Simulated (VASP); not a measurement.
MgGeP2 under changes of volume

One of the cells (22.465 Å³/atom); the others are scaled copies at fixed shape and fractional positions:

```xyz
8
Lattice="-2.8987 2.8987 5.3472 2.8987 -2.8987 5.3472 2.8987 2.8987 -5.3472" Properties=species:S:1:pos:R:3 pbc="T T T"
Ge    0.0000    2.8987    2.6736
Ge    0.0000    0.0000    0.0000
P    -1.4494    1.6258    4.0104
P     4.3481    1.2729   -1.3368
P     1.2729    1.4494    1.3368
P     1.6258    1.4494    6.6840
Mg    2.8987    0.0000    2.6736
Mg    0.0000    0.0000    5.3472
```

The cell comes from a database or a generator and needn't be the stable form of this composition.

- Program: VASP 6.6.1
- Functional: PBE
- Potentials or basis: VASP PAW PBE potentials, release 64 (Ge_d, P, Mg)
- Cutoff: 520 eV
- k mesh: 7 × 7 × 7
- Occupations: fermi-dirac, width 0.05 eV
- Spin: no spin polarisation

```csv
volume (Å³/atom),energy over the lowest point (meV/atom),pressure (GPa),gap on the mesh (eV),largest force (eV/Å)
20.703,?,?,?,?
21.144,20.75,4.9,1.40,0.256
21.584,9.51,3.2,1.44,0.202
22.465,0.00,0.3,1.50,0.110
22.906,0.90,-1.0,1.50,0.070
23.346,5.07,-2.1,1.39,0.035
```

Task: What does the run at 20.703 Å³/atom give?

Result: Energy over the lowest point 36.98 meV/atom; pressure 6.8 GPa; gap on the mesh 1.35 eV; largest force 0.316 eV/Å.

Worked out: A Birch-Murnaghan fit of order 3 (a polynomial in V^(-2/3)) to the other rows has its minimum at 22.57 Å³/atom with B0 = V·E''(V) = 66 GPa and B' = 4.3 at fixed shape and positions, which overstates the stiffness. It gives 37.00 meV/atom at 20.703 Å³/atom, against the run's 36.98, and -dE/dV = 6.9 GPa, against 6.8. The gap follows no smooth curve through the other rows.

Energies are extrapolated to zero smearing.

Caveats: an odd mesh through Γ misses points on the zone boundary, where band edges often lie. Spin-orbit coupling on Ge is left out.

Timing: 6 timed runs behind this (PBE equation of state; inputs of 8 atoms) took 5.3 to 7.9 min of wall time each (median 6.2 min), on one MPI rank of Intel Xeon Platinum 8488C (Sapphire Rapids). Launch command: `mpirun -np 1 vasp_std > vasp.out`. The hosts were shared with other jobs, which can slow a run.
